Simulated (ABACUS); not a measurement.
# PbO (Litharge) (P4/nmm) in ABACUS: single point with PBEsol

Aim: the single point of PbO (Litharge) with PBEsol.

All numbers are computed with ABACUS 3.10.1; they aren't measurements. Logs are shortened: lines on timing, memory, paths and dates and some standing lists are left out, and cuts for length are marked.

### Step 1. Starting point

The structure is tetragonal, space group P4/nmm (No. 129). Conventional cell: a = 3.990 Å, b = 3.990 Å, c = 5.010 Å, α = 90.00°, β = 90.00°, γ = 90.00°. Pb (site symmetry 4mm) is surrounded by 4 O at 2.33 Å. O (site symmetry -4m2) is surrounded by 4 Pb at 2.33 Å.

### Step 2. Single point, PBEsol

INPUT reads:

```
INPUT_PARAMETERS
suffix              PbO
calculation         scf
basis_type          pw
pseudo_dir          ./
latname             st
symmetry            1
dft_functional      pbesol
ecutwfc             84
pseudo_rcut         7
nspin               1
nbands              30
ks_solver           dav
smearing_method     fd
smearing_sigma      0.00367493
scf_thr             1e-08
scf_nmax            100
mixing_type         broyden
mixing_beta         0.7
cal_force           1
cal_stress          1
out_chg             1
kpar                4
```

STRU reads:

```
ATOMIC_SPECIES
Pb 207.2000 Pb.upf
O 15.9990 O.upf

LATTICE_CONSTANT
7.5400072373

LATTICE_PARAMETERS
1.2556390977

ATOMIC_POSITIONS
Direct

Pb
0.0
2
0.5000000000 0.0000000000 0.7600000000 1 1 1
0.0000000000 0.5000000000 0.2400000000 1 1 1

O
0.0
2
0.5000000000 0.5000000000 0.0000000000 1 1 1
0.0000000000 0.0000000000 0.0000000000 1 1 1
```

KPT reads:

```
K_POINTS
0
Gamma
6 6 5 0 0 0
```

Potentials or basis: PseudoDojo NC SR 0.4.1 PBE standard, plane waves.

On the command line:

```
$ OMP_NUM_THREADS=1 mpirun -np 4 abacus > log
```

running log:

```text
ABACUS v3.10.1

               Atomic-orbital Based Ab-initio Computation at UStc

 ------------------------------------------------------------------------------------

 READING GENERAL INFORMATION
                           global_out_dir = OUT.PbO/
                           global_in_card = INPUT
                               pseudo_dir = ./
                              orbital_dir =
                                    DSIZE = 4
                                    GSIZE = 1

 READING UNITCELL INFORMATION
                                    ntype = 2
                  lattice constant (Bohr) = 7.54001
              lattice constant (Angstrom) = 3.99

 READING ATOM TYPE 1
                               atom label = Pb
                      L=0, number of zeta = 1
                      L=1, number of zeta = 1
                      L=2, number of zeta = 1
             number of atom for this type = 2

 READING ATOM TYPE 2
                               atom label = O
                      L=0, number of zeta = 1
                      L=1, number of zeta = 1
                      L=2, number of zeta = 1
             number of atom for this type = 2

                        TOTAL ATOM NUMBER = 4
DIRECT COORDINATES
    atom                   x                   y                   z     mag                  vx                  vy                  vz
taud_Pb1            0.5000000000        0.0000000000        0.7600000000  0.0000        0.0000000000        0.0000000000        0.0000000000
taud_Pb2            0.0000000000        0.5000000000        0.2400000000  0.0000        0.0000000000        0.0000000000        0.0000000000
taud_O1            0.5000000000        0.5000000000        0.0000000000  0.0000        0.0000000000        0.0000000000        0.0000000000
taud_O2            0.0000000000        0.0000000000        0.0000000000  0.0000        0.0000000000        0.0000000000        0.0000000000

                          Volume (Bohr^3) = 538.245
                             Volume (A^3) = 79.7596

 Lattice vectors: (Cartesian coordinate: in unit of a_0)
                   +1                  +0                  +0
                   +0                  +1                  +0
                   +0                  +0            +1.25564
 Reciprocal vectors: (Cartesian coordinate: in unit of 2 pi/a_0)
                   +1                  -0                  +0
                   -0                  +1                  -0
                   +0                  -0           +0.796407
 The esolver type has been set to : ksdft_pw

                PAO radial cut off (Bohr) = 7

 Read in pseudopotential file is Pb.upf
                     pseudopotential type = NC
          exchange-correlation functional = PBE
                 nonlocal core correction = 1
                        valence electrons = 14
                                     lmax = 2
                           number of zeta = 3
                     number of projectors = 6
                           L of projector = 0
                           L of projector = 0
                           L of projector = 1
                           L of projector = 1
                           L of projector = 2
                           L of projector = 2
 XC functional updated to : pbesol
          exchange-correlation functional = PBESOL
                PAO radial cut off (Bohr) = 7

 Read in pseudopotential file is O.upf
                     pseudopotential type = NC
          exchange-correlation functional = PBE
                 nonlocal core correction = 1
                        valence electrons = 6
                                     lmax = 2
                           number of zeta = 2
                     number of projectors = 5
                           L of projector = 0
                           L of projector = 0
                           L of projector = 1
                           L of projector = 1
                           L of projector = 2
 XC functional updated to : pbesol
          exchange-correlation functional = PBESOL
     initial pseudo atomic orbital number = 26

 SETUP THE ELECTRONS NUMBER
            electron number of element Pb = 14
      total electron number of element Pb = 28
             electron number of element O = 6
       total electron number of element O = 12
            AUTOSET number of electrons:  = 40
                           occupied bands = 20
                                   NBANDS = 30
                                   NLOCAL = 36

%%%%%%%%%%%%%%%%%%%%%%%%%%%%%%%%%%%%%%%%%%%%%%%%%%%%%%%%%%%%%%%%%%%%%%%%%%%%%%%%%%%%%%%%%%%%%%%%%%%%%%%%%%
 Warning: the number of valence electrons in pseudopotential > 4 for Pb: [Xe] 4f14 5d10 6s2 6p2
 Pseudopotentials with additional electrons can yield (more) accurate outcomes, but may be less efficient.
 If you're confident that your chosen pseudopotential is appropriate, you can safely ignore this warning.
[... 66 lines left out ...]
               POINT GROUP IN SPACE GROUP = D_4h

 SETUP K-POINTS
                                    nspin = 1
                   Input type of k points = Monkhorst-Pack(Gamma)
                                   nkstot = 180
                       right hand lattice = 1
(for reciprocal lattice: )
                             BRAVAIS TYPE = 5
                     BRAVAIS LATTICE NAME = 05. Tetrogonal P (simple)
                                    ibrav = 5
                       right hand lattice = 1
(for k-lattice: )
                             BRAVAIS TYPE = 5
                     BRAVAIS LATTICE NAME = 05. Tetrogonal P (simple)
                                    ibrav = 5
                       right hand lattice = 1
                        ROTATION MATRICES = 16
                               nkstot_ibz = 30
K-POINTS REDUCTION ACCORDING TO SYMMETRY
     IBZ    DIRECT_X    DIRECT_Y    DIRECT_Z  WEIGHT  ibz2bz
       1  0.00000000  0.00000000  0.00000000  0.0056       0
       2  0.16666667  0.00000000  0.00000000  0.0222       1
       3  0.33333333  0.00000000  0.00000000  0.0222       2
       4  0.50000000  0.00000000  0.00000000  0.0111       3
       5  0.16666667  0.16666667  0.00000000  0.0222       7
       6  0.33333333  0.16666667  0.00000000  0.0444       8
[... 22 lines left out ...]
      29  0.50000000  0.33333333  0.40000000  0.0444      87
      30  0.50000000  0.50000000  0.40000000  0.0111      93

                               nkstot now = 30
[... K-POINTS DIRECT COORDINATES: 30 rows ...]

           k-point number in this process = 8
       minimum distributed K point number = 7
[... stars of the k points ...]

[... K-POINTS CARTESIAN COORDINATES: 8 rows ...]

[... K-POINTS DIRECT COORDINATES: 8 rows ...]

 SETUP PLANE WAVES FOR WAVE FUNCTIONS
     energy cutoff for wavefunc (unit:Ry) = 84
              fft grid for wave functions = [ 45, 45, 60 ]
                    number of plane waves = 8129
                         number of sticks = 421

 PARALLEL PW FOR WAVE FUNCTIONS
     PROC   COLUMNS(POT)             PW
        1            421           8129
 --------------- sum -------------------
        1            421           8129

 SETUP NONLOCAL PSEUDOPOTENTIALS IN PLANE WAVE BASIS
 Pb non-local projectors:
 projector 1 L=0
 projector 2 L=0
 projector 3 L=1
 projector 4 L=1
 projector 5 L=2
 projector 6 L=2
 O non-local projectors:
 projector 1 L=0
 projector 2 L=0
 projector 3 L=1
 projector 4 L=1
 projector 5 L=2
      TOTAL NUMBER OF NONLOCAL PROJECTORS = 62

 Init Non-Local PseudoPotential table :
 Init Non-Local-Pseudopotential done.

                                     npwx = 7017

 Make real space PAO into reciprocal space.
       max mesh points in Pseudopotential = 701
     dq(describe PAO in reciprocal space) = 0.01
                                    max q = 1104

 number of pseudo atomic orbitals for Pb is 3
WARNING: norm of atomic wavefunction # 2 of atomic type Pb is 0.999889, renormalized
WARNING: norm of atomic wavefunction # 3 of atomic type Pb is 0.990033, renormalized

 number of pseudo atomic orbitals for O is 2
WARNING: norm of atomic wavefunction # 2 of atomic type O is 0.999977, renormalized

 -------------------------------------------
 SELF-CONSISTENT
 -------------------------------------------
                                 init_chg = atomic

 PW ALGORITHM --------------- ION=   1  ELEC=   1--------------------------------

 Density error is 1.26676874254
                          Error Threshold = 0.01
----------------------------------------------------------
     Energy           Rydberg                 eV
----------------------------------------------------------
 E_KohnSham     -346.1940444057      -4710.2116175832
 E_Harris       -339.7413618833      -4622.4183678928
 E_Fermi        0.6003586806         8.1682988993
----------------------------------------------------------
[... 87 lines left out ...]
 Density error is 6.46446931088e-09
                          Error Threshold = 2.80203790348e-10
----------------------------------------------------------
     Energy           Rydberg                 eV
----------------------------------------------------------
 E_KohnSham     -346.7821947195      -4718.2138131308
 E_KS(sigma->0) -346.7821946881      -4718.2138127039
 E_Harris       -346.7827136008      -4718.2208728726
 E_band         -6.9856396848        -95.0445038884
 E_one_elec     -104.6988730291      -1424.5012473747
 E_Hartree      80.7946359203        1099.2674163522
 E_xc           -95.7399543254       -1302.6089050849
 E_Ewald        -227.1380032226      -3090.3710761696
 E_entropy(-TS) -0.0000000627        -0.0000008537
 E_descf        0.0000000000         0.0000000000
 E_exx          0.0000000000         0.0000000000
 E_Fermi        0.6765128668         9.2044297584
----------------------------------------------------------

 charge density convergence is achieved
 final etot is -4718.2138131 eV
 EFERMI = 9.2044297584 eV

 STATE ENERGY(eV) AND OCCUPATIONS    NSPIN == 1
 1/8 kpoint (Cartesian) = 0.0000 0.0000 0.0000 (6975 pws)
       1       -9.57326      0.0111111
       2       -9.01904      0.0111111
       3       -7.24225      0.0111111
       4       -7.24225      0.0111111
       5       -7.18151      0.0111111
       6       -7.15396      0.0111111
[... 182 lines left out ...]
      29        20.3967        0.00000
      30        21.6532        0.00000

[... levels at 2 further k points ...]

------------------------------------------------------------------------------------------
 TOTAL-FORCE (eV/Angstrom)
------------------------------------------------------------------------------------------
                       Pb1         0.0000000000         0.0000000000         0.2264624466
                       Pb2         0.0000000000         0.0000000000        -0.2264624466
                        O1         0.0000000000         0.0000000000         0.0000000000
                        O2         0.0000000000         0.0000000000         0.0000000000
------------------------------------------------------------------------------------------

----------------------------------------------------------------
 TOTAL-STRESS (KBAR)
----------------------------------------------------------------
        -0.1152969951         0.0000000000         0.0000000000
         0.0000000000        -0.1152969951         0.0000000000
         0.0000000000         0.0000000000        -6.8212051271
----------------------------------------------------------------
 TOTAL-PRESSURE: -2.350600 KBAR

 --------------------------------------------
 !FINAL_ETOT_IS -4718.2138131307765434 eV
 --------------------------------------------
```

Wall time 19 s (4 MPI ranks of Intel Xeon 6975P-C (Granite Rapids), shared host); peak memory 0.68 GiB.

Results:

```
Free energy            : -4718.2138 eV
Pressure               : -0.2 GPa
Largest force          : 0.226 eV/Å
Band gap on the k mesh : 1.08 eV, indirect (least direct gap 2.01 eV)
```

Forces in eV/Å, atoms in the order of the input:
```
Pb   0.000  0.000  0.226
Pb   0.000  0.000 -0.226
O    0.000  0.000  0.000
O    0.000  0.000  0.000
```

Levels at points of the mesh, in eV from the valence-band top:
```tsv
k point	band 18	band 19	band 20	band 21	band 22	band 23
(0.00, 0.00, 0.00)	-1.55	-1.55	0.00	2.32	5.51	5.51
(0.50, 0.00, 0.00)	-2.91	-1.64	-1.64	3.32	3.32	6.57
(0.50, 0.50, 0.00)	-1.64	-0.93	-0.93	1.08	1.08	5.15
```

Caveat: the potentials were made for another functional, which shifts forces and pressure; spin-orbit coupling is left out, which as a rule narrows the gap of such compounds by several tenths of an eV; an odd mesh through Γ misses points on the zone boundary, where band edges often lie.
